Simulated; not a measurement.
# Pb (Im-3m): settings compared, part 2 of 2

The steps go on from the part before.

### 3 Atomic charges, r2SCAN0+D4

input.yaml reads:

```yaml
crystal:
  lattice:
    - [-1.9796595667, 1.9796595667, 1.9796595667]
    - [1.9796595667, -1.9796595667, 1.9796595667]
    - [1.9796595667, 1.9796595667, -1.9796595667]
  atoms:
    - { symbol: Pb, position: [0.0, 0.0, 0.0] }
hamiltonian:
  xc: r2scan0
  pseudopotentials: { kind: paw, accuracy: stringent }
  dispersion: d4
kpoints:
  mp_grid: { grid: [3, 3, 3] }
scf:
  occupations: { method: fermi_dirac, width: 0.025 }
  mixing: { preconditioner: kerker }
output:
  forces: true
  stress: true
  eigenvalues: true
  bader: true
  populations: intrinsic
basis:
  ecutwfc: "700 eV"
```

Potentials or basis: SSSP precision PAW.

Launch:

```
$ dft run input.yaml --threads 1 --pin off --max-ram 2560MiB --backend cpu --events-out ev --progress --plain --runs-dir out
```

Log:

```text
Warning: The stringent table, which hamiltonian.pseudopotentials names, holds the potential of the library's standard table for Pb (one content_sha256, or a second file that the publisher made of the same generator input, which states another). The run takes no other species from the library, so that hamiltonian.pseudopotentials.accuracy: standard would change no potential of it. For Pb the stringent table recommends other cutoffs, which a deck that states both cutoffs itself does not take, and that is all that sets it apart from standard there. The deck needs no change, but a comparison with a run at hamiltonian.pseudopotentials.accuracy: standard does not test the potential of Pb. With hamiltonian.pseudopotentials.accuracy and source left out a run reads another potential of Pb, from this project's own files. To test it, run on another potential, such as that of hamiltonian.pseudopotentials: {kind: paw}
Warning: output.stress: scf.convergence.dr2_threshold = 1e-7 eV (the SCF's general default) is looser than the 1e-10 eV advised for a printed stress (1e-10 eV for each atom of the cell: 1). What an SCF threshold leaves in a stress goes as its square root, and in the free energy as the threshold itself, and one threshold admits the most on a small cell: of the crystals measured, under no hybrid functional and no lock of the moments, on runs that ended without the residual-converged pass, on stresses that held no estimate of that error, the worst erred by over 100 MPa in a component at 1e-7 eV an atom and by under 5 at 1e-10. Set scf.convergence.dr2_threshold to 1e-10 eV or tighter. The threshold is an SCF's pass mark: one that does not reach it within its budget of iterations ends unconverged, or closes short of it on a stop that the run arms, and scf.convergence.dr2_threshold's page says what that costs each kind of run
Warning: output.stress: scf.exx.energy_threshold = 1e-6 eV is looser than the 1e-8 eV advised for a stress under a hybrid functional (1e-8 eV for each atom of the cell: 1). Every SCF of the exchange loop can meet its threshold on dr2 while the loop round them stops early: no threshold on dr2 bounds what that leaves in the stress. Set scf.exx.energy_threshold to 1e-8 eV or tighter. The threshold is the loop's pass mark: a loop that does not reach it within its budget of cycles ends unconverged, and scf.exx.energy_threshold's page has the law
Warning: RAYON_NUM_THREADS=1 ignored (pool sized by the plan → 1); use --threads N
Engine: dft, x86_64-unknown-linux-gnu
Pseudopotentials: kind: paw
Pseudopotential: Pb, paw, valence charge 14, recommended cutoff 612.256191 eV (normal), Pb.paw
Functional definition: r2SCAN0
  parameter a = 0.25
  parameter k0 = 0.174
  parameter k1 = 0.065
  parameter a1 = 4.9479
  exchange = (1 - a)*r2scan_x(k0 = k0, k1 = k1, a1 = a1) + a*exact_x
  correlation = r2scan_c
Crystal: 1 atoms, lattice volume = 31.034 Å³
[... 91 lines left out ...]
  E_closure    = -0.000000  (closes the sum)
  Σ components = -11857.144261   (vs F -11857.144261, Δ=0.00e0)
--- Forces (eV/Å), atoms counted from 1 ---
  atom   1  Pb    -0.00000000     0.00000000    -0.00000000
  max |Σ_I F_I| component: 1.56e-31 eV/Å
--- Stress (GPa, compression-positive) ---
       -2.771968       0.000000      -0.000000
        0.000000      -2.771968       0.000000
       -0.000000       0.000000      -2.771968
  P = ⅓ Tr σ = -2.7720 GPa (-27.720 kbar)
--- Band table (eV) ---
  k-point 0: bands = ["-9.2297", "-9.2297", "-9.2297", "-8.9805", "-8.9805", "-2.9689", "19.5280", "19.5280", "19.5280", "23.8424", "23.8424"]
  k-point 1: bands = ["-9.2953", "-9.2099", "-9.0124", "-8.9889", "-8.9442", "-0.5131", "9.0292", "15.8510", "17.5288", "19.9227", "21.2978"]
  k-point 2: bands = ["-9.2671", "-9.0822", "-9.0822", "-8.9634", "-8.9634", "2.2323", "8.0229", "8.0229", "15.6828", "22.9188", "24.3742"]
  k-point 3: bands = ["-9.2088", "-9.1485", "-8.9928", "-8.9928", "-8.9657", "1.9217", "11.0639", "12.3443", "12.3443", "17.1386", "21.8588"]
--- intrinsic populations: 1 site ---
  site symbol       q [e]
     0     Pb     14.0000
  spilling = 0.000000 (of n_electrons = 14.000000)
--- Bader charges: 1 site ---
  site symbol  charge [e]  shift [e]
     0     Pb      0.0000     0.0000
  estimated error of the sums over rays = 7.7e-7 e
```

bader_charges.tsv:

```text
# site	symbol	x_ang	y_ang	z_ang	partial_charge_e	electrons	volume_ang3	relative_density_drop	shared_charge_e	partial_wave_shift_e
# quadrature_error_electrons = 7.7e-7
0	Pb	0.0000	0.0000	0.0000	0.00000	82.00000	31.03	-	0.00000	0.00000
```

Run time: 16 s. Hardware: 1 thread of INTEL XEON PLATINUM 8581C at 2.30GHz (Emerald Rapids), shared host; peak memory 1 GiB.

These settings aren't checked as converged (typed here: kpoints.mp_grid.grid = 3 × 3 × 3; scf.mixing.preconditioner = kerker; basis.ecutwfc = 700 eV): the numbers below hold their error.

Results:

```
Free energy            : -11857.1443 eV
Pressure               : -2.8 GPa
Band gap on the k mesh : none (metal or under the smearing width)
```

Caveat: the k mesh is coarse (spacing up to 0.75 Å⁻¹), so the values aren't converged, least of all with exact exchange; pairwise dispersion overbinds metals, which lowers pressure and volume; the thresholds are loose for stress.

### 4 Atomic charges, revPBE+D4, spin-orbit coupling, no magnetisation

input.yaml reads:

```yaml
crystal:
  lattice:
    - [-1.9796595667, 1.9796595667, 1.9796595667]
    - [1.9796595667, -1.9796595667, 1.9796595667]
    - [1.9796595667, 1.9796595667, -1.9796595667]
  atoms:
    - { symbol: Pb, position: [0.0, 0.0, 0.0] }
hamiltonian:
  xc: revpbe
  pseudopotentials: { kind: paw_fr }
  dispersion: d4
magnetization:
  noncollinear: true
  spin_orbit: true
kpoints:
  mp_grid: { grid: [9, 9, 9] }
scf:
  occupations: { method: methfessel_paxton, width: 0.05 }
output:
  forces: true
  stress: true
  eigenvalues: true
  bader: true
  populations: true
  write_density: true
  write_potential: true
  elf: true
  volumetric_format: npy
basis:
  xc_grid: 1
```

Potentials or basis: built-in PAW.

Launch:

```
$ dft run input.yaml --threads 1 --pin off --max-ram 2560MiB --backend cpu --events-out ev --progress --plain --runs-dir out
```

Log:

```text
Warning: RAYON_NUM_THREADS=1 ignored (pool sized by the plan → 1); use --threads N
Engine: dft, x86_64-unknown-linux-gnu
Pseudopotentials: kind: paw_fr
Pseudopotential: Pb, paw_fr, valence charge 14, recommended cutoff 420 eV (normal), Pb.paw#standard-fr
Functional definition: revPBE
  parameter kappa = 1.245
  parameter beta = 0.06672455060314922
  exchange = pbe_x(kappa = kappa, mu = beta*pi^2/3)
  correlation = pbe_c(beta = beta)
non-collinear run that drives no moment, with spin-orbit: no starting moment large enough to seed its density (crystal.atoms[].spin), no starting occupations that ask for one, no magnetisation constraint and no magnetic field, so the semilocal B_xc is pinned to zero
[... 54 lines left out ...]
  max |Σ_I F_I| component: 4.40e-30 eV/Å
--- Stress (GPa, compression-positive) ---
       -0.419397       0.000000      -0.000000
       -0.000000      -0.419397      -0.000000
       -0.000000      -0.000000      -0.419397
  P = ⅓ Tr σ = -0.4194 GPa (-4.194 kbar)
--- Band table (eV; the first three rows and the last of 35) ---
  k-point 0: bands = ["-7.7639", "-7.7639", "-7.7639", "-7.7639", "-5.3042", "-5.3042", "-5.1486", "-5.1486", "-5.1486", "-5.1486", "-0.8269", "-0.8269", "15.6366", "15.6366", "19.1863", "19.1863", "19.1863", "19.1863", "21.7877", "21.7877", "21.7906", "21.7906"]
  k-point 1: bands = ["-7.7620", "-7.7620", "-7.7532", "-7.7532", "-5.2886", "-5.2886", "-5.1582", "-5.1582", "-5.1353", "-5.1353", "-0.5820", "-0.5820", "14.7402", "14.7402", "17.3873", "17.3873", "18.5659", "18.5659", "20.5450", "20.5450", "21.2247", "21.2247"]
  k-point 2: bands = ["-7.7581", "-7.7581", "-7.7283", "-7.7283", "-5.2556", "-5.2556", "-5.1791", "-5.1791", "-5.0969", "-5.0969", "0.1502", "0.1502", "12.1898", "12.1898", "15.5763", "15.5763", "17.4519", "17.4519", "19.3304", "19.3304", "20.4521", "20.4521"]
  k-point 34: bands = ["-7.6961", "-7.6961", "-7.6937", "-7.6937", "-5.1842", "-5.1842", "-5.1805", "-5.1805", "-4.9466", "-4.9466", "5.2438", "5.2438", "9.1537", "9.1537", "10.8299", "10.8299", "11.0591", "11.0591", "15.3792", "15.3792", "16.0486", "16.0486"]
--- Löwdin populations: 1 site ---
  site symbol       q [e]
     0     Pb     13.9650
  spilling = 0.002500 (of n_electrons = 14.000000)
--- Bader charges: 1 site ---
  site symbol  charge [e]  shift [e]  m_x [muB]  m_y [muB]  m_z [muB]
     0     Pb      0.0000     0.0000     0.0000     0.0000     0.0000
  estimated error of the sums over rays = 3.3e-7 e
```

bader_charges.tsv:

```text
# site	symbol	x_ang	y_ang	z_ang	partial_charge_e	electrons	volume_ang3	relative_density_drop	shared_charge_e	partial_wave_shift_e	spin_moment_x_mub	spin_moment_y_mub	spin_moment_z_mub
# quadrature_error_electrons = 3.3e-7
0	Pb	0.0000	0.0000	0.0000	0.00000	82.00000	31.03	-	0.00000	0.00000	0.00000	0.00000	0.00000
```

populations.tsv:

```text
# site	symbol	l	j	q
# orbitals = lowdin
# n_electrons = 14.000000
# spilling = 0.002500
0	Pb	0_6S	0.5	1.808618
0	Pb	1_6P	0.5	0.965148
0	Pb	1_6P	1.5	1.200739
0	Pb	2_5D	1.5	3.996404
0	Pb	2_5D	2.5	5.994092
```

It took 7.1 s on 1 thread of INTEL XEON PLATINUM 8581C at 2.30GHz (Emerald Rapids), shared host; peak memory 0.42 GiB.

Results:

| Item | Value |
| --- | --- |
| Free energy | -11956.4319 eV |
| Pressure | -0.4 GPa |
| Band gap on the k mesh | none (metal or under the smearing width) |

Levels at points of the mesh, in eV from the Fermi level:
```csv
k point,band 11,band 12,band 13,band 14,band 15,band 16,band 17,band 18
"(0.00, 0.00, 0.00)",-11.45,-11.45,5.02,5.02,8.57,8.57,8.57,8.57
```

Caveat: pairwise dispersion overbinds metals, which lowers pressure and volume; the PAW data sets come from PBE, with cores solved anew for the run's functional, which leaves a small shift of forces and pressure.
